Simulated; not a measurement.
This script for a frozen displacement of one atom of TiTeSe, space group P3m1 with the Python package of the program (0.2.0) holds a mistake.

`push_titese.py`
```python
'''Frozen displacement of one atom in TiTeSe.'''

import warnings

import dft as az
import numpy as np


def main() -> None:
    warnings.simplefilter('ignore', az.DeckWarning)

    lattice = az.Lattice.of(
        (3.68512791, 0.0, 0.0),
        (-1.84256396, 3.19141439, 0.0),
        (0.0, 0.0, 6.6347506),
    )
    sites = [
        ('Ti', (0.0, 0.0, 0.97871539)),
        ('Te', (2 / 3, 1 / 3, 0.25166794)),
        ('Se', (1 / 3, 2 / 3, 0.76961768)),
    ]
    structure = az.Crystal(lattice=lattice)
    for symbol, position in sites:
        structure = structure.atom(symbol, position)

    inverse = np.linalg.inv(np.array(structure.lattice.vectors))
    home = np.array(structure.sites[2].position)
    values = np.linspace(-0.2, 0.2, 5)
    energies, pulls = [], []
    for shift in values:
        moved = structure.move(2, to=home + shift * inverse[0])
        calc = (
            moved.calculation()
            .functional('lda')
            .pseudopotentials('paw')
            .basis(420)  # cutoff of the orbital basis
            .kpoints(6, 6, 4)  # sampling of the Brillouin zone
            .occupations('fixed')  # no smearing
            .forces()
        )
        r = calc.run(threads=1, backend='cpu').report
        energies.append(r['free_energy_ev'])
        pulls.append(r['forces_ev_ang'][2][0])

    # the force is minus the slope of the free energy
    print('shift (A)   dE (eV)   force along x (eV/A)')
    for shift, e, f in zip(values, energies, pulls):
        print(f'{shift:8.3f} {e - energies[2]:10.5f} {f:12.4f}')
    print(f'stiffness from energies {2 * np.polyfit(values, energies, 2)[0]:.3f}, from forces {-np.polyfit(values, pulls, 1)[0]:.3f} eV/A^2')


if __name__ == '__main__':
    main()
```

```console
$ python push_titese.py
RunWarning: iter 1: σ=0 fill of 22 bands saw a band overlap (occupied 8.9699 eV > unoccupied 8.5028 eV) — on an unconverged iterate often a transient of an unconverged empty band; one that stands at the close is told there (band_overlap_at_count); if the run fails to converge, the spectrum is likely genuinely metallic at σ=0 — use a smearing of finite width or the tetrahedron method (which not every kind of run takes: see the entry of scf.occupations.method in the input reference), with at [...]
RunWarning: the bands overlap at the fill by count (22 filled at each k-point of a channel): the highest filled level, 8.983714 eV at k-index 0, stands 0.4931 eV over the lowest empty one, 8.490586 eV at k-index 75, so that a fill of the lowest levels lies lower and no gap is reported. A metal, or a carrier in a host's bands, wants a smearing of finite width or the tetrahedron method (`scf.occupations.method`). A defect's level that its images broaden is meant whole, and this fill is then the [...]
shift (A)   dE (eV)   force along x (eV/A)
  -0.200    0.07166       0.7477
  -0.100    0.01722       0.3501
   0.000    0.00000       0.0000
   0.100    0.01722      -0.3501
   0.200    0.07166      -0.7477
stiffness from energies 3.603, from forces 3.691 eV/A^2
```
(Warnings from the package without file and line, shortened, repeats left out.)

No error stopped it. What is wrong with the input all the same?

The fault: fixed occupations, though the bands overlap at this level of theory. The correction:

```diff
--- before
+++ after
@@ -37,3 +37,3 @@
             .kpoints(6, 6, 4)  # sampling of the Brillouin zone
-            .occupations('fixed')  # no smearing
+            .occupations('fermi_dirac', width=0.05)  # smearing steadies the SCF of a metal
             .forces()
```

With that change:

Running `python push_titese.py` prints:
```text
shift (A)   dE (eV)   force along x (eV/A)
  -0.200    0.07987       0.8145
  -0.100    0.01965       0.3951
   0.000    0.00000       0.0000
   0.100    0.01965      -0.3951
   0.200    0.07987      -0.8145
stiffness from energies 4.003, from forces 4.048 eV/A^2
```

What to keep in mind:
- No spin polarisation was allowed.
- The mesh is modest for a metal, so energies can be off by several to tens of meV an atom and pressures by half a GPa or more; differences at equal mesh fare better.
- In a metal a curvature from energy changes of a few meV or less hangs on mesh and smearing, in size and even in sign.
- The structure comes from a database of computed cells and needn't be a stable or known phase.
- All periodic images of the atom move with it, so the curvature is one diagonal element of the zone-centre force constants and no normal mode; a positive value doesn't exclude soft modes in which several atoms move.
- Finished in 43 s on 1 thread of Arm Neoverse V2, with other jobs on the host, peak memory 0.48 GiB.
